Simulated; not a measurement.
**Cs$_{2}$ZrF$_{6}$: reading a single point**

```
CELL_PARAMETERS angstrom
3.22983 5.59422 0.00000
-3.22983 5.59422 0.00000
0.00000 0.00000 5.04881
ATOMIC_POSITIONS crystal
Zr 0.00000 0.00000 0.00000
F 0.16000 0.68000 0.19800
F 0.16000 0.16000 0.19800
F 0.68000 0.16000 0.19800
F 0.84000 0.32000 0.80200
F 0.32000 0.84000 0.80200
F 0.84000 0.84000 0.80200
Cs 0.33330 0.33340 0.69200
Cs 0.66670 0.66660 0.30800
```

Level: PBE, no spin polarisation; 420 eV; 5×5×5 Γ-centred mesh; fermi-dirac occupations (width 0.1 eV); the program, fixed geometry.

- Formation energy: -3.40 eV an atom against the elements' usual phases (free molecules for gases, crystals otherwise, with no correction for O₂ or N₂), so it is bound against them; other compounds may still compete. Relaxing would lower it.
- Electronic structure: The gap is 6.20 eV, direct at the points sampled. A semilocal functional usually gives too small a gap.
- Forces: The largest is on F3 (and as large on other atoms): 0.64 eV/Å, components (0.00, -0.56, 0.30). It makes 57° with the line to a nearest neighbour, Zr1 at 2.05 Å.
- Contacts: Zr–F at 2.05 Å: least valence density 0.67 e/Å³ and ELF 0.18 there. Cs–F at 3.16 Å: least valence density 0.07 e/Å³ and ELF 0.03 there, a closed-shell (ionic or weak) contact. These are pseudo-fields; inside the PAW spheres they differ from the all-electron ones.
- Stress: The pressure is -0.2 GPa (compression positive), so with the atoms held at these fractions the cell is close to zero pressure. The principal stresses -1.1, -1.1, 1.7 GPa differ, so its shape would change too.

Origin: a database entry at a rescaled volume.

The run behind this (9 atoms in its input) took 72 s of wall time on one thread (processor not recorded). The program was a development build.
